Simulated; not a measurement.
**BN: the effect of functional**

The system is BN.

```
CELL_PARAMETERS angstrom
2.50804 0.00000 0.00000
-1.24671 2.17623 0.00000
-0.63067 -1.08812 3.02254
ATOMIC_POSITIONS crystal
N 0.66851 0.33238 0.98500
B 0.97964 0.98350 0.00181
```

The cell comes from a database or a generator and needn't be the stable form of this composition.

Alike in all runs:

| Item | Value |
| --- | --- |
| Program | unnamed code |
| Task | band structure |
| Potentials or basis | all-electron LAPW, scalar-relativistic |
| Basis error allowed | 0.001 eV/atom |
| k mesh | 13 × 13 × 9 |
| Occupations | fermi-dirac, width 0.05 eV |
| Spin | no spin polarisation |

| functional | cutoff | gap on the mesh (eV) | pressure (GPa) | largest force (eV/Å) |
| --- | --- | --- | --- | --- |
| LDA | 562 eV (chosen from the basis error) | 2.64 | -3.8 | 2.71 |
| PBEsol | 559 eV (chosen from the basis error) | ? | ? | ? |
| r2SCAN | 559 eV (chosen from the basis error) | 3.29 | 0.8 | 2.75 |

Task: What does the run with functional PBEsol give?

Result: gap on the mesh 2.71 eV; pressure 1.6 GPa; largest force 2.74 eV/Å.

Caveats: forces of over 1 eV/Å show positions far from the minimum, so gaps and moduli don't describe the material at rest.

A k mesh can miss the band edges.

Runs at the PBE level aren't shown here.

Wall times with 2 atoms in the input: PBEsol band structure, 1.7 min; r2SCAN band structure, 1.9 min; LDA band structure, 2 min. They ran on one thread of Intel Xeon at 2.7 GHz. Launch command: `dft run input.yaml --threads 1 --pin off --max-ram 3072MiB --backend cpu --events-out ev --progress --plain --runs-dir out`. This isn't a like-for-like benchmark. The hosts were shared, and the program was a development build.
